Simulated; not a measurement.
Nb: equation of state with LDA

Crystal: Nb.

```
Nb
1.0
    -1.66395    1.66395    1.66395
     1.66395   -1.66395    1.66395
     1.66395    1.66395   -1.66395
Nb
1
Direct
  0.00000 0.00000 0.00000
```

```yaml
Program: an electronic-structure code
Task: equation of state
Functional: LDA
Potentials_or_basis: all-electron LAPW, scalar-relativistic
Basis_error_allowed: 0.001 eV/atom
k_mesh: 11 × 11 × 11
Occupations: fermi-dirac, width 0.05 eV
Spin: no spin polarisation
```

```yaml
Equilibrium_volume: "17.19 Å³/atom (rough: see the caveat)"
Bulk_modulus: 187 GPa (rough)
```

Energy against volume, from the lowest point:
| volume (Å³/atom) | energy (meV/atom) |
| --- | --- |
| 17.322 | 0.00 |
| 17.691 | 7.54 |
| 18.060 | 23.18 |
| 18.428 | 46.27 |
| 18.797 | 76.17 |
| 19.165 | 112.28 |
| 19.534 | 154.00 |

All runs of the series together: 32 s on 1 thread of Arm Neoverse V1, with other jobs on the host.

Caveat: the minimum lies near or beyond the end of the volumes run.
